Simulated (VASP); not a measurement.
# MgF2 (P4_2/mnm) in VASP: further runs

MgF2 is run at these levels: PBEsol; tasks: single point.

Program: VASP 6.6.1. These are calculated values, not measurements. Logs are shortened: lines on timing, memory, paths and dates and some standing lists are left out, and cuts for length are marked.

## (1) The cell of the first run

It takes space group P4_2/mnm (No. 136, tetragonal). Conventional cell: a = 4.733 Å, b = 4.733 Å, c = 3.027 Å, α = 90.00°, β = 90.00°, γ = 90.00°. F (site symmetry m2m) has 3 Mg at 2.00 to 2.03 Å and 1 F at 2.63 Å within 2.7 Å. Within 2.7 Å of Mg (site symmetry mmm) lie 6 F at 2.00 to 2.03 Å.

## (2) Single point, PBEsol

Contents of INCAR:

```
SYSTEM = MgF2
PREC = Accurate ; ENCUT = 520
EDIFF = 1E-7 ; ISMEAR = 0
SIGMA = 0.01 ; LREAL = .FALSE.
LASPH = .TRUE. ; NELM = 80
ALGO = Normal ; ISIF = 2
LWAVE = .FALSE. ; LCHARG = .FALSE.
GGA = PS ; NBANDS = 25
```

Contents of KPOINTS:

```
regular mesh
0
G
  8 8 8
  0 0 0
```

Contents of POSCAR:

```
MgF2
1.0
    4.7328782167      0.0000000000      0.0000000000
    0.0000000000      4.7328782167      0.0000000000
    0.0000000000      0.0000000000      3.0272083516
F Mg
4 2
Direct
    0.3035978465      0.3035978465      0.0000000000
    0.1964021535      0.8035978465      0.5000000000
    0.6964021535      0.6964021535      0.0000000000
    0.8035978465      0.1964021535      0.5000000000
    0.0000000000      0.0000000000      0.0000000000
    0.5000000000      0.5000000000      0.5000000000
```

Potentials or basis: VASP PAW PBE potentials, release 64 (F, Mg).

Started as:

```bash
cat potpaw_PBE.64/F/POTCAR potpaw_PBE.64/Mg/POTCAR > POTCAR
mpirun -np 1 vasp_std > vasp.out
```

OUTCAR:

```text
SYSTEM = MgF2
   PREC = Accurate
   ENCUT = 520
   EDIFF = 1E-7
   ISMEAR = 0
   LREAL = .FALSE.
   LASPH = .TRUE.
   NELM = 80
   ISIF = 2
   GGA = PS

 ion  position               nearest neighbor table
   1  0.304  0.304  0.000-   6 2.00   6 2.00   5 2.03
   2  0.196  0.804  0.500-   5 2.00   5 2.00   6 2.03
   3  0.696  0.696  0.000-   6 2.00   6 2.00   5 2.03
   4  0.804  0.196  0.500-   5 2.00   5 2.00   6 2.03
   5  0.000  0.000  0.000-   2 2.00   4 2.00   2 2.00   4 2.00   3 2.03   1 2.03
   6  0.500  0.500  0.500-   1 2.00   3 2.00   1 2.00   3 2.00   2 2.03   4 2.03

  LATTYP: Found a simple tetragonal cell.
 ALAT       =     4.7328782167
 C/A-ratio  =     0.6396125598

  Lattice vectors:

 A1 = (   4.7328782167,   0.0000000000,   0.0000000000)
 A2 = (   0.0000000000,   4.7328782167,   0.0000000000)
 A3 = (   0.0000000000,   0.0000000000,   3.0272083516)

Analysis of symmetry for initial positions (statically):
=====================================================================
 Subroutine PRICEL returns:
 Original cell was already a primitive cell.

 Routine SETGRP: Setting up the symmetry group for a
 simple tetragonal supercell.

 Subroutine GETGRP returns: Found 16 space group operations
 (whereof  8 operations were pure point group operations)
 out of a pool of 16 trial point group operations.

The static configuration has the point symmetry D_2h.
 The point group associated with its full space group is D_4h.

Analysis of symmetry for dynamics (positions and initial velocities):
=====================================================================
 Subroutine PRICEL returns:
 Original cell was already a primitive cell.

 Routine SETGRP: Setting up the symmetry group for a
 simple tetragonal supercell.

 Subroutine GETGRP returns: Found 16 space group operations
 (whereof  8 operations were pure point group operations)
 out of a pool of 16 trial point group operations.

The dynamic configuration has the point symmetry D_2h.
 The point group associated with its full space group is D_4h.

 Subroutine INISYM returns: Found 16 space group operations
 (whereof  8 operations are pure point group operations),
 and found     1 'primitive' translations

----------------------------------------------------------------------------------------

                                     Primitive cell

[... 99 lines left out ...]
   LREAL  =      F    real-space projection
   EDIFFG = 0.1E-05   stopping-criterion for IOM
   NSW    =      0    number of steps for IOM
   IBRION =     -1    ionic relax: 0-MD 1-quasi-New 2-CG
   NFREE  =      0    steps in history (QN), initial steepest desc. (CG)
   ISIF   =      2    stress and relaxation
   ISYM   =      2    0-nonsym 1-usesym 2-fastsym
   POTIM  = 0.5000    time-step for ionic-motion
   TEBEG  =    0.0;   TEEND  =   0.0 temperature during run
   PSTRESS=    0.0 pullay stress
   NELECT =      32.0000    total number of electrons
   NUPDOWN=      -1.0000    fix difference up-down
   EMIN   =  10.00;   EMAX   =-10.00  energy-range for DOS
   EFERMI =   0.00;   METHOD = LEGACY
   ISMEAR =     0;   SIGMA  =   0.01  broadening in eV -4-tet -1-fermi 0-gaus
   EFERMI_NEDOS =   21; number of points for ismear=-14 and -15
   IALGO  =     38    algorithm
   IMIX   =      4    mixing-type and parameters
     AMIX     =   0.40;   BMIX     =  1.00
     AMIX_MAG =   1.60;   BMIX_MAG =  1.00
  volume/ion in A,a.u.               =      11.30        76.27
  Fermi-wavevector in a.u.,A,eV,Ry     =   1.274561  2.408570 22.102730  1.624505
  Thomas-Fermi vector in A             =   2.407322
   LORBIT       =      0    0 simple, 1 ext, 2 COOP (PROOUT), +10 PAW based schemes
   GGA     = PS    functional components
   LHFCALC =     F    Hartree Fock is set to
   AEXX    =    0.0000 exact exchange contribution
   IVDW    =     0    specifies the selected vdW correction
   LEPSILON=     F    determine dielectric tensor
   LRPA    =     F    only Hartree local field effects (RPA)
 non-spin polarized calculation
 Gauss-broadening in eV      SIGMA  =   0.01
  energy-cutoff  :      520.00
  volume of cell :       67.81
 maximum number of plane-waves:      1855
 NGX is ok and might be reduce to    36
   NGX = 17   NGY = 17   NGZ = 11

 number of electron      31.9999991 magnetization

 Free energy of the ion-electron system (eV)
  ---------------------------------------------------
  ext. energy  EPLUGINS =         0.00000000
  ---------------------------------------------------
  free energy    TOTEN  =       -32.56601099 eV

  energy without entropy =      -32.56601099  energy(sigma->0) =      -32.56601099

 E-fermi :  -1.4154     XC(G=0):  -9.7939

 val. band max:       -1.5470094535   @ k =   0.0000   0.0000   0.0000
 cond. band min:       5.1686490716   @ k =   0.0000   0.0000   0.0000
 fundamental gap:      6.7156585251
 Fermi energy:        -1.4154457192

 k-point     1 :       0.0000    0.0000    0.0000
  band No.  band energies     occupation
      1     -22.0664      2.00000
      2     -21.3323      2.00000
      3     -21.3323      2.00000
      4     -21.2411      2.00000
      5      -5.5714      2.00000
      6      -3.9430      2.00000
[... 661 lines left out ...]
     24      15.1060      0.00000
     25      16.1331      0.00000

 [... further k-points ...]

------------------------ aborting loop because EDIFF is reached ----------------------------------------

  FORCE on cell =-STRESS in cart. coord.  units (eV):
  Direction    XX          YY          ZZ          XY          YZ          ZX
  --------------------------------------------------------------------------------------
  -------------------------------------------------------------------------------------
  Total       -1.7883463     -1.7883463     -0.3682851     -0.0000000      0.0000000      0.0000000
  in kB      -42.2541372    -42.2541372     -8.7016534     -0.0000000      0.0000000      0.0000000
  external PRESSURE =     -31.0699759 kB  Pullay stress =       0.0000000 kB

 VOLUME and BASIS-vectors are now :
 -----------------------------------------------------------------------------
  energy-cutoff  :      520.00
  volume of cell :       67.81
      direct lattice vectors                 reciprocal lattice vectors
     4.732878217  0.000000000  0.000000000     0.211287921  0.000000000  0.000000000
     0.000000000  4.732878217  0.000000000     0.000000000  0.211287921  0.000000000
     0.000000000  0.000000000  3.027208352     0.000000000  0.000000000  0.330337355

 POSITION                                       TOTAL-FORCE (eV/Angst)
 -----------------------------------------------------------------------------------
      1.43689      1.43689      0.00000         0.001530      0.001530      0.000000
      0.92955      3.80333      1.51360        -0.001530      0.001530      0.000000
      3.29599      3.29599      0.00000        -0.001530     -0.001530      0.000000
      3.80333      0.92955      1.51360         0.001530     -0.001530      0.000000
      0.00000      0.00000      0.00000         0.000000      0.000000      0.000000
      2.36644      2.36644      1.51360         0.000000      0.000000      0.000000
 -----------------------------------------------------------------------------------
    total drift:                                0.000000      0.000000      0.000000

  FREE ENERGIE OF THE ION-ELECTRON SYSTEM (eV)
  ---------------------------------------------------
  free  energy   TOTEN  =       -32.5660109928 eV

  energy  without entropy=      -32.5660109928  energy(sigma->0) =      -32.56601099
```

OSZICAR:

```text
N       E                     dE             d eps       ncg     rms          rms(c)
DAV:   1     0.164693199870E+03    0.16469E+03   -0.17652E+04  3958   0.120E+03
DAV:   2    -0.265101898131E+02   -0.19120E+03   -0.18438E+03  4728   0.283E+02
DAV:   3    -0.346720626427E+02   -0.81619E+01   -0.81363E+01  4712   0.562E+01
DAV:   4    -0.347159648761E+02   -0.43902E-01   -0.43896E-01  4204   0.472E+00
DAV:   5    -0.347161819001E+02   -0.21702E-03   -0.21702E-03  4584   0.325E-01    0.897E+00
DAV:   6    -0.325529126695E+02    0.21633E+01   -0.66481E+00  4230   0.183E+01    0.297E+00
DAV:   7    -0.325507840625E+02    0.21286E-02   -0.64570E-02  3987   0.172E+00    0.186E+00
DAV:   8    -0.325655388509E+02   -0.14755E-01   -0.48089E-02  4012   0.216E+00    0.198E-01
DAV:   9    -0.325656295229E+02   -0.90672E-04   -0.12780E-03  4789   0.252E-01    0.739E-02
DAV:  10    -0.325660087814E+02   -0.37926E-03   -0.26758E-04  3991   0.118E-01    0.110E-02
DAV:  11    -0.325660102312E+02   -0.14498E-05   -0.51012E-06  4657   0.187E-02    0.300E-03
DAV:  12    -0.325660110680E+02   -0.83678E-06   -0.16791E-06  3998   0.909E-03    0.195E-03
DAV:  13    -0.325660109928E+02    0.75208E-07   -0.19071E-07  3713   0.338E-03
   1 F= -.32566011E+02 E0= -.32566011E+02  d E =-.741400E-80
```

stdout:

```text
POSCAR found type information on POSCAR F Mg
 POSCAR found :  2 types and       6 ions
 scaLAPACK will be used
 -----------------------------------------------------------------------------
|                                                                             |
|                                                                             |
|     You enforced a specific xc type in the INCAR file but a different       |
|     I HOPE YOU KNOW WHAT YOU ARE DOING!                                     |
|                                                                             |
 -----------------------------------------------------------------------------

 LDA part: xc-table for (Slater+PW92), standard interpolation
 POSCAR, INCAR and KPOINTS ok, starting setup
 FFT: planning ... GRIDC
 FFT: planning ... GRID_SOFT
 FFT: planning ... GRID
 WAVECAR not read
 entering main loop
```

It took 66 s on 1 thread of Intel Xeon Platinum 8488C (Sapphire Rapids), shared host; peak memory 0.24 GiB.

What came out:

```yaml
Free_energy: -32.5660 eV
Pressure: -3.1 GPa
Band_gap_on_the_k_mesh: 6.72 eV
```

Forces on the atoms (eV/Å):
```
F    0.002  0.002  0.000
F   -0.002  0.002  0.000
F   -0.002 -0.002  0.000
F    0.002 -0.002  0.000
Mg   0.000  0.000  0.000
Mg   0.000  0.000  0.000
```

Levels at points of the mesh, in eV from the valence-band top:
```csv
k point,band 12,band 13,band 14,band 15,band 16,band 17,band 18,band 19,band 20,band 21
"(0.00, 0.00, 0.00)",-1.14,-0.70,-0.34,-0.34,0.00,6.72,11.87,11.87,13.56,13.93
"(0.50, 0.00, 0.00)",-1.37,-0.92,-0.92,-0.38,-0.38,9.07,9.07,13.14,13.14,14.87
"(0.50, 0.50, 0.00)",-1.18,-0.94,-0.94,-0.78,-0.78,10.66,10.66,10.88,10.88,16.89
"(0.00, 0.00, 0.50)",-1.45,-1.07,-1.07,-0.83,-0.83,11.50,11.50,14.61,14.61,15.03
"(0.50, 0.00, 0.50)",-1.35,-0.74,-0.74,-0.65,-0.65,12.31,12.31,13.08,13.08,15.25
"(0.50, 0.50, 0.50)",-1.42,-0.59,-0.59,-0.50,-0.50,12.68,12.68,12.97,12.97,14.26
```

Caveat: the cell is stretched beyond the rest volume of this level; the stress differs between the axes, so the cell is off its rest shape; the PAW data sets were made with another functional, which shifts forces and pressure a little. A k mesh can miss the band edges.

## (3) Single point, PBEsol

This run uses another cell than the first one, of 11.37 Å³/atom.

Contents of INCAR:

```
SYSTEM = MgF2
  PREC = Accurate
  ENCUT = 520
  EDIFF = 1E-6
  ISMEAR = 0
  SIGMA = 0.01
  LREAL = .False.
  LASPH = .True.
  NELM = 100
  ALGO = Normal
  ISIF = 2
  LWAVE = .False.
  LCHARG = .False.
  GGA = PS
  NBANDS = 25
```

Contents of KPOINTS:

```
Automatic mesh
0
Gamma
  8 8 8
  0 0 0
```

Contents of POSCAR:

```
MgF2
1.0
    4.7328782167      0.0000000000      0.0000000000
    0.0000000000      4.7328782167      0.0000000000
    0.0000000000      0.0000000000      3.0444755204
F Mg
4 2
Direct
    0.3034074059      0.3034074059      0.0000000000
    0.1965925941      0.8034074059      0.5000000000
    0.6965925941      0.6965925941      0.0000000000
    0.8034074059      0.1965925941      0.5000000000
    0.0000000000      0.0000000000      0.0000000000
    0.5000000000      0.5000000000      0.5000000000
```

Potentials or basis: VASP PAW PBE potentials, release 64 (F, Mg).

Started as:

```bash
cat potpaw_PBE.64/F/POTCAR potpaw_PBE.64/Mg/POTCAR > POTCAR
mpirun -np 1 vasp_std > vasp.out
```

Wall time 69 s (1 thread of Intel Xeon Platinum 8488C (Sapphire Rapids), shared host); peak memory 0.24 GiB.

It converged, with:

* Free energy: -32.5634 eV
* Pressure: -3.7 GPa
* Largest force: 0.030 eV/Å
* Band gap on the k mesh: 6.67 eV

Forces in eV/Å, atoms in the order of the input:
```
F    0.021  0.021  0.000
F   -0.021  0.021  0.000
F   -0.021 -0.021  0.000
F    0.021 -0.021  0.000
Mg   0.000  0.000  0.000
Mg   0.000  0.000  0.000
```

Stress tensor (GPa, compression positive):
```
-4.57  0.00  0.00
 0.00 -4.57  0.00
 0.00  0.00 -2.05
```

Levels at points of the mesh, in eV from the valence-band top:
```csv
k point,band 13,band 14,band 15,band 16,band 17,band 18,band 19,band 20
"(0.00, 0.00, 0.00)",-0.70,-0.34,-0.34,0.00,6.67,11.81,11.81,13.46
"(0.50, 0.00, 0.00)",-0.93,-0.93,-0.37,-0.37,9.02,9.02,13.08,13.08
"(0.50, 0.50, 0.00)",-0.94,-0.94,-0.76,-0.76,10.61,10.61,10.84,10.84
"(0.00, 0.00, 0.50)",-1.06,-1.06,-0.82,-0.82,11.43,11.43,14.55,14.55
"(0.50, 0.00, 0.50)",-0.73,-0.73,-0.64,-0.64,12.26,12.26,13.00,13.00
"(0.50, 0.50, 0.50)",-0.59,-0.59,-0.49,-0.49,12.62,12.62,12.93,12.93
```

Caveat: the cell is stretched beyond the rest volume of this level; the PAW data sets were made with another functional, which shifts forces and pressure a little.
